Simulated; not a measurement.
SnSb, DFT, LDA, all-electron LAPW, scalar-relativistic, run on 1 thread of Arm Neoverse V2 on a shared host.

The cell is COD entry 9008724, as deposited and not checked against the literature; nothing was relaxed. The listed cell was then made from it by scaling, straining or moving an atom.

Command: `dft run input.yaml --threads 1 --pin off --max-ram 3072MiB --backend cpu --events-out ev --progress --plain --runs-dir out`

```yaml
crystal:
  lattice:
    - [-0.03065, 3.049675, 3.049675]
    - [3.049675, -0.03065, 3.049675]
    - [3.049675, 3.049675, -0.03065]
  atoms:
    - { symbol: Sn, position: [0.0, 0.0, 0.0] }
    - { symbol: Sb, position: [0.5, 0.5, 0.5] }
kpoints:
  mp_grid: { grid: [9, 9, 9] }
  band_path:
    path:
      - [0.0, 0.0, 0.0]
      - [0.5, 0.5, 0.5]
      - [0.2525443832, 0.5, 0.7474556168]
      - [-0.2525443832, 0.2525443832, 0.5]
      - [0.0, 0.0, 0.5]
      - [0.0, 0.0, 0.0]
      - [-0.3762721916, 0.0, 0.3762721916]
      - [0.0, 0.3762721916, 0.6237278084]
      - [0.0, 0.5, 0.5]
    npoints: 5
scf:
  occupations: { method: fermi_dirac, width: 0.03 }
hamiltonian:
  xc: lda
  pseudopotentials: { kind: all_electron, lapw: { basis_error: 0.001 } }
output:
  forces: true
  stress: true
  eigenvalues: true
```

Task: How large is the problem that the program sets up?

Result: 85 irreducible k-points, 351 plane waves at Γ, 27 bands.

Task: About how long does it take, and how much memory does it use?

Result: 31 s of wall time for 9 SCF iterations, with a peak of 0.46 GiB. Times on shared machines scatter by tens of per cent.
